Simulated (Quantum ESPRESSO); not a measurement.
Crystal: CsI.

```
Cs I
1.0
     4.56670    0.00000    0.00000
     0.00000    4.56670    0.00000
     0.00000    0.00000    4.56670
Cs I
1 1
Direct
  0.00000 0.00000 0.00000
  0.50000 0.50000 0.50000
```

```yaml
Program: Quantum ESPRESSO 7.5
Task: single point
Functional: PBE
Potentials_or_basis: SSSP 1.3 efficiency PBE
Cutoff: 748 eV
Density_cutoff: 5987 eV
k_mesh: 6 × 6 × 6
Occupations: fermi-dirac, width 0.05 eV
Spin: no spin polarisation
```

On this cell: pressure 0.7 GPa; largest force zero by symmetry; band gap on the k mesh 3.89 eV, indirect (least direct gap 3.97 eV).

The same run follows on a disturbed copy (atoms moved at random, drawn with an rms of 0.05 Å):

```
Cs I
1.0
     4.56670    0.00000    0.00000
     0.00000    4.56670    0.00000
     0.00000    0.00000    4.56670
Cs I
1 1
Cartesian
  0.0164 -0.0009 0.0407
  2.3118 2.2865 2.2392
```

Q: What changes?

A: The energy moves by +1.4 meV/atom; pressure 0.7 GPa; largest force 0.066 eV/Å; band gap on the k mesh 3.89 eV, indirect (least direct gap 3.97 eV).

Forces in eV/Å, atoms in the order of the input:
```
Cs   0.009  0.003 -0.065
I   -0.009 -0.003  0.065
```

Caveats: spin-orbit coupling is left out, which moves the levels of the heavy elements.

A k mesh can miss the band edges.

Run times: of two timed runs behind this (PBE single point; inputs of 2 atoms), the shorter took 29 s of wall time and the longer 1.7 min, on one thread of Arm Neoverse V2. Launch command of the longer: `OMP_NUM_THREADS=1 pw.x -in pw.in > pw.out`. The hosts were shared, so the times are rough.
